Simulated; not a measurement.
Si2Ni: the effect of functional

Si2Ni:

```xyz
3
Lattice="0.0000 2.6478 2.6478 2.6478 0.0000 2.6478 2.6478 2.6478 0.0000" Properties=species:S:1:pos:R:3 pbc="T T T"
Ni    0.0000    0.0000    0.0000
Si    3.9717    3.9717    3.9717
Si    1.3239    1.3239    1.3239
```

The cell isn't the ideal one: volume scaled by 0.94.

Alike in all runs:

```yaml
Program: an electronic-structure code
Task: single point
Potentials_or_basis: all-electron LAPW, scalar-relativistic
Cutoff: 284 eV (chosen from the basis error)
Basis_error_allowed: 0.002 eV/atom
k_mesh: 9 × 9 × 9
Occupations: fermi-dirac, width 0.05 eV
Spin: collinear spin, ferromagnetic start
Starting_moments: "[1.0, 0.0, 0.0] μB"
```

Problem. One run gave: pressure 9.0 GPa. Which functional did it use?
A. LDA
B. r2SCAN
C. PBEsol

Solution. B.

```csv
functional,pressure (GPa)
LDA,5.7
PBEsol,9.6
r2SCAN,9.0
```

Caveats: the starting moments weren't kept.

Wall-clock times with 3 atoms in the input: PBEsol single point, 7.2 s; LDA single point, 8.4 s; r2SCAN single point, 17 s. They ran on 4 threads of AMD EPYC 7R43 (Zen 3). This isn't a like-for-like benchmark. The hosts were shared, and the program was a development build.
